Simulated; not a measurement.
**Two states of NaTiS$_{2}$**

```yaml
crystal:
  lattice:
    - [1.75107, 1.01098, 6.92554]
    - [-3.50214, 2.02196, 13.85108]
    - [0.00000, -2.02196, 6.92554]
  atoms:
    - { symbol: Ti, position: [0.00000, 0.00000, 0.00000] }
    - { symbol: Ti, position: [0.00000, 0.50000, 0.00000] }
    - { symbol: Na, position: [0.50000, 0.25000, 0.50000] }
    - { symbol: Na, position: [0.50000, 0.75000, 0.50000] }
    - { symbol: S, position: [0.27400, 0.13700, 0.27400] }
    - { symbol: S, position: [0.27400, 0.63700, 0.27400] }
    - { symbol: S, position: [0.72600, 0.36300, 0.72600] }
    - { symbol: S, position: [0.72600, 0.86300, 0.72600] }
```

Method: r2SCAN; PAW, plane waves to 500 eV, 6×3×6 (shifted by 0, 0.5, 0 steps) mesh, fermi-dirac occupations (width 0.1 eV), atoms fixed.

State A: Ti1 up, Ti2 up (collinear spin). State B: no moments (collinear spin).

**Question.** Which state is lower, and how do they differ?

**Answer.** State A is lower by 18.8 meV an atom at zero smearing; in free energy at this smearing B lies +13.0 meV an atom from A.

```tsv
state	free energy (meV/atom)	largest moment in a small sphere (μB)	net moment (μB/cell)	gap on mesh (eV)	pressure (GPa)	largest force (eV/Å)
A	0.0	0.65	1.93	metal	9.3	2.95
B	13.0	0.00	0.00	metal	8.4	3.03
```

Origin: a database entry at a rescaled volume. Caveats: forces this large suggest misplaced atoms in the database entry; the k mesh is coarse if the cell is a metal; atoms or cell far from equilibrium.

Timing: of two timed runs behind this (inputs of 8 atoms), the shorter took 1.7 min of wall time and the longer 3.8 min, on 2 threads (processor not recorded). The program was a development build.
